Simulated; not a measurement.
# SnAu

**What was measured.** From “Electronic structure of Au-Sn compounds grown on Au(111)”, 2019, arxiv:1911.10002, for a bulk crystal of SnAu: lattice constant a 4.322 Å; lattice constant c 5.523 Å.

Computed with an electronic-structure code (plane waves, PAW, 500 eV cutoff): r²SCAN, scalar-relativistic, no spin polarisation, Γ-centred 10×10×6 mesh, 0.05 eV Gaussian smearing. The datasets are the program's generated set soft_2.

```cif
data_structure
_symmetry_space_group_name_H-M 'P 1'
_symmetry_Int_Tables_number 1
_cell_length_a 4.3596
_cell_length_b 4.3596
_cell_length_c 5.5901
_cell_angle_alpha 90.000
_cell_angle_beta 90.000
_cell_angle_gamma 120.000
_cell_volume 92.01
loop_
_atom_site_label
_atom_site_type_symbol
_atom_site_fract_x
_atom_site_fract_y
_atom_site_fract_z
_atom_site_occupancy
Sn1 Sn 0.33333 0.66667 0.25000 1
Sn2 Sn 0.66667 0.33333 0.75000 1
Au1 Au 0.00000 0.00000 0.00000 1
Au2 Au 0.00000 0.00000 0.50000 1
```

The chain of runs began from a cell as deposited in COD, expanded in volume. Of that entry: the entry's cell lengths or inner coordinates differ somewhat from later room-temperature determinations.

The cell above was scaled in volume, and shape and atoms were relaxed at each volume within its symmetry. Energies are counted from the cell above.

Cell and atoms are those of this level's equilibrium.

```
V (Å³/atom)  ΔE (meV/atom)  P from the stress (GPa)
     22.083          10.53                     3.91
     22.543           2.40                     1.78
     23.003           0.00                    -0.03
     23.464           2.27                    -1.54
     23.924           8.64                    -2.93
     24.614          25.26                    -4.74
```

Problem. Do the energies and the pressures agree? Compare −ΔE/ΔV between neighbouring points (1 meV/Å³ = 0.1602 GPa) with the mean of their pressures.

Solution. 
```tsv
interval (Å³/atom)	−ΔE/ΔV (GPa)	mean P (GPa)
22.08 to 22.54	2.8	2.8
22.54 to 23.00	0.8	0.9
23.00 to 23.46	-0.8	-0.8
23.46 to 23.92	-2.2	-2.2
23.92 to 24.61	-3.9	-3.8
```
They differ by 0.04 GPa at most.

Problem. What do the two routes give for V0, B0 and B0′?

Solution. A third-order Birch–Murnaghan fit of the energies: V0 = 23.01 Å³/atom, B0 = 84 GPa, B0′ = 5.5. A polynomial of P in ln V, with B = −dP/d ln V at P = 0: V0 = 23.00 Å³/atom, B0 = 83 GPa, B0′ = 6.7. The two B0′ disagree, so these points don't fix it: the range is narrow, and mesh and smearing noise enter a third derivative strongly.

B0·V0 = 83.6 GPa × 23.01 Å³ = 12.00 eV/atom sets the scale: near the minimum ΔE ≈ ½ B0 V0 x², with x = V/V0 − 1, and a pressure of 0.8 GPa squeezes the volume by about 1 %. At the ends of the curve: x = −4.0 % predicts 9.7 meV/atom and the run gives 10.5; x = +7.0 % predicts 29.3 meV/atom and the run gives 25.3. The lopsidedness is anharmonic: atoms resist being pushed together more than being pulled apart.

**Against experiment.** A measured lattice constant a of SnAu is 4.322 Å (quoted in “Electronic structure of Au-Sn compounds grown on Au(111)”, 2019, arxiv:1911.10002); the calculated 4.360 Å misses it by +0.9 %. Against the measured lattice constant c of SnAu, 5.523 Å (quoted in “Electronic structure of Au-Sn compounds grown on Au(111)”, 2019, arxiv:1911.10002), the calculated 5.590 Å is off by +1.2 %. The calculation is for a static lattice, without zero-point motion or thermal expansion.

No spin–orbit coupling, a notable omission for heavy elements. The run is a metal.

Wall times with 4 atoms in the input, where recorded: r2SCAN fixed-volume relaxation (5 runs), 4 to 6.4 s each; r2SCAN single point, 12 s. They ran on 4 threads of AMD EPYC 9R45 (Zen 5). Launch command: `dft run input.yaml --threads 4 --pin off --max-ram 7168MiB --backend cpu --events-out ev --progress --plain --runs-dir out`. The times give a sense of scale, and aren't a controlled comparison. The hosts were shared with other jobs. The program was a development build.
